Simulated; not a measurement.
Method: DFT PBE, scalar-relativistic, plane waves, PAW.

Structure of BaSrO2:

```xyz
4
Lattice="3.8225 0.0000 0.0000 0.0000 3.8225 0.0000 0.0000 0.0000 5.3987" Properties=species:S:1:pos:R:3 pbc="T T T"
Ba    1.9112    1.9112    2.6993
Sr    0.0000    0.0000    0.0000
O     1.9112    1.9112    0.0000
O     0.0000    0.0000    2.6993
```

Plane waves to 420 eV, a k mesh through Γ of 8×8×6 on the computed 4-atom cell and Gaussian smearing (0.02 eV); no spin polarisation.

Levels along Γ–X–M–Γ–Z–R–A–Z | X–R | M–A, in eV from a zero inside the gap, sorted by energy at each point. Points in fractions of the primitive reciprocal vectors: Γ (0.000 0.000 0.000), X (0.000 0.500 0.000), M (0.500 0.500 0.000), Z (0.000 0.000 0.500), R (0.000 0.500 0.500), A (0.500 0.500 0.500).
```csv
point,"k (1/Å, with 2π)",band 13,band 14,band 15,band 16,band 17,band 18,band 19
Γ,0.000,-1.89,-1.48,-1.48,-1.44,1.15,1.90,3.90
-,0.411,-2.28,-2.10,-2.09,-1.48,2.51,3.30,3.42
X,0.822,-2.68,-2.60,-2.27,-1.53,3.74,3.83,4.53
-,1.233,-2.12,-1.96,-1.94,-1.46,2.11,2.15,5.11
M,1.644,-1.94,-1.36,-1.15,-1.15,1.17,1.17,4.93
-,2.225,-2.15,-2.09,-1.47,-1.41,2.16,3.66,3.67
Γ,2.806,-1.89,-1.48,-1.48,-1.44,1.15,1.90,3.90
-,3.097,-1.95,-1.95,-1.51,-1.51,1.40,2.60,3.23
Z,3.388,-2.00,-2.00,-1.55,-1.55,2.02,2.29,3.39
-,3.799,-2.46,-2.38,-2.36,-2.19,3.23,3.27,4.43
R,4.210,-2.83,-2.76,-2.73,-2.66,4.03,4.15,5.70
-,4.621,-2.56,-2.52,-2.05,-2.01,3.87,4.03,4.28
A,5.032,-2.40,-2.40,-1.22,-1.22,3.58,3.58,3.76
-,5.613,-2.69,-2.57,-2.32,-1.48,3.68,3.89,4.42
Z,6.194,-2.00,-2.00,-1.55,-1.55,2.02,2.29,3.39
X,6.194,-2.68,-2.60,-2.27,-1.53,3.74,3.83,4.53
-,6.485,-2.72,-2.66,-2.49,-2.25,3.91,4.00,5.00
R,6.776,-2.83,-2.76,-2.73,-2.66,4.03,4.15,5.70
M,6.776,-1.94,-1.36,-1.15,-1.15,1.17,1.17,4.93
-,7.067,-2.31,-2.04,-1.19,-1.19,1.90,1.90,5.49
A,7.358,-2.40,-2.40,-1.22,-1.22,3.58,3.58,3.76
```

Spin-orbit coupling is left out, which matters for the bands of heavy elements.

Cost: 1 run of about 0.62 core-minutes, on Arm Neoverse V1 (shared hosts).